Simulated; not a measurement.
# LaP (Fm-3m): equation of state

Aim: energy against volume of LaP in PBEsol, for its equilibrium volume and stiffness.

Program: an electronic-structure code. These are calculated values, not measurements. Logs are shortened: lines on timing, memory, paths and dates and some standing lists are left out, and cuts for length are marked.

**1. Starting point**

The structure is cubic, space group Fm-3m (No. 225). The conventional cell has a = 6.025 Å, b = 6.025 Å, c = 6.025 Å, α = 90.00°, β = 90.00°, γ = 90.00°. Around La (site symmetry m-3m) lie 6 P at 3.01 Å. P (site symmetry m-3m) is surrounded by 6 La at 3.01 Å.

**2. Equation of state, PBEsol**

Potentials or basis: all-electron LAPW, scalar-relativistic.

This step only gathers the single runs of the series.

What came out:

```
Equilibrium volume                      : 26.72 Å³/atom
Bulk modulus                            : 77 GPa
Pressure derivative of the bulk modulus : 3.8
```

Energy against volume, from the lowest point:
| volume (Å³/atom) | energy (meV/atom) |
| --- | --- |
| 25.699 | 9.92 |
| 26.245 | 2.03 |
| 26.792 | 0.00 |
| 27.339 | 3.27 |
| 27.886 | 11.34 |
| 28.432 | 23.78 |
| 28.979 | 40.17 |

Spin-orbit coupling is left out, which matters for the levels of La.

Run time: a run of the PBEsol equation of state behind this (2 atoms in its input) took 19 s (wall time) on 2 threads of AMD EPYC 7R43 (Zen 3). The host was shared, so the time is rough. The program was a development build.
